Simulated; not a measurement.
TaP:

```
Ta P
1.0
    -1.66250    1.66250    5.70070
     1.66250   -1.66250    5.70070
     1.66250    1.66250   -5.70070
Ta P
2 2
Cartesian
  0.0000 0.0000 8.5463
  1.6625 0.0000 5.6960
  0.0000 0.0000 1.8974
  0.0000 1.6625 4.7477
```

The cell is a database's computed one.

Base run:

```yaml
Program: an electronic-structure code
Functional: PBE
Potentials_or_basis: built-in PAW
Cutoff: "420 eV (not typed: the program's choice for these potentials)"
k_mesh: 11 × 11 × 11
Occupations: fermi-dirac, width 0.05 eV
Spin: no spin polarisation
```

Its results: band gap on the k mesh none (metal or under the smearing width); pressure 1.7 GPa; largest force 0.012 eV/Å.

Q: The run is repeated on the same cell with these changes: functional from PBE to LDA. What comes out?

A: Band gap on the k mesh none (metal or under the smearing width); pressure -7.9 GPa; largest force 0.012 eV/Å.

LDA binds more tightly than PBE, so the same cell stands under less pressure.

Caveats: spin-orbit coupling is left out, which moves the levels of the heavy elements; the PAW data sets come from PBE, with cores solved anew for the run's functional, which leaves a small shift of forces and pressure (some runs).

Wall-clock times with 4 atoms in the input: PBE band structure, 21 s on 2 threads of Arm Neoverse V1; LDA band structure, 30 s on one thread of Intel Xeon at 2.3 GHz. The times give a sense of scale, and aren't a controlled comparison. The hosts were shared, and the program was a development build.
